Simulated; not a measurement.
Al2Ru (Fddd) under several functionals

Plane-wave DFT with scalar-relativistic PAW potentials. The same structure was relaxed (cell and atoms, symmetry kept) in separate runs at each level. Whether it is the stable form of this composition wasn't checked. No spin polarisation.

| level | cutoff (eV) | k mesh | V (Å³/atom) | a (Å) | b (Å) | c (Å) | gap (eV) | B0 (GPa) |
| --- | --- | --- | --- | --- | --- | --- | --- | --- |
| LDA | 420 | 10×10×10 | 13.389 | 4.665 | 7.916 | 8.702 | 0.08 | – |
| PBEsol | 420 | 10×10×10 | 13.701 | 4.701 | 7.975 | 8.770 | 0.08 | 179 |
| r2SCAN | 500 | 10×10×10 | 13.743 | 4.707 | 7.979 | 8.783 | 0.17 | 183 |
| PBE | 420 | 10×10×10 | 14.046 | 4.738 | 8.053 | 8.835 | 0.08 | 167 |

Question: Where does PBE+D3(BJ) (420 eV, k mesh 10×10×10) fall?

Answer: V (Å³/atom) 13.600, a (Å) 4.686, b (Å) 7.954, c (Å) 8.756, gap (eV) 0.10. Its volume is between those of LDA and PBEsol. The usual order of volumes, LDA < PBEsol < PBE, holds here (13.389, 13.701, 14.046 Å³/atom). As a rule LDA overbinds; PBEsol, built on the gradient expansion of slowly varying densities, lies between LDA and PBE; PBE's stronger gradient term for exchange weakens bonds. Adding D3 to PBE changes the volume by -3.2 %; the term is attractive, so it pulls cells in. r2SCAN lies 2.2 % under PBE in volume. B0 goes from 178.6 to 166.8 GPa as the volume grows by 2.5 %; on one curve with B' = 4.4 the volume alone, B ∝ V^(−B'), would give 160.1 GPa, and the rest of the difference is the functional's own stiffness. Each gap belongs to its own cell, so it mixes the functional's effect with that of the volume; gaps are the least found on the k mesh or on a band path.

Run times: 23 of the runs behind this (inputs of 6 atoms) took 22 s to 3.2 min of wall time each (median 80 s), on 1 to 4 threads of various AMD EPYC, Arm Neoverse and Intel Xeon processors. For example: PBE cell relaxation, 22 s on 4 threads; PBE+D3(BJ) cell relaxation, 2.7 min on one thread. This isn't a like-for-like benchmark. The hosts were shared with other jobs. The program was a development build.
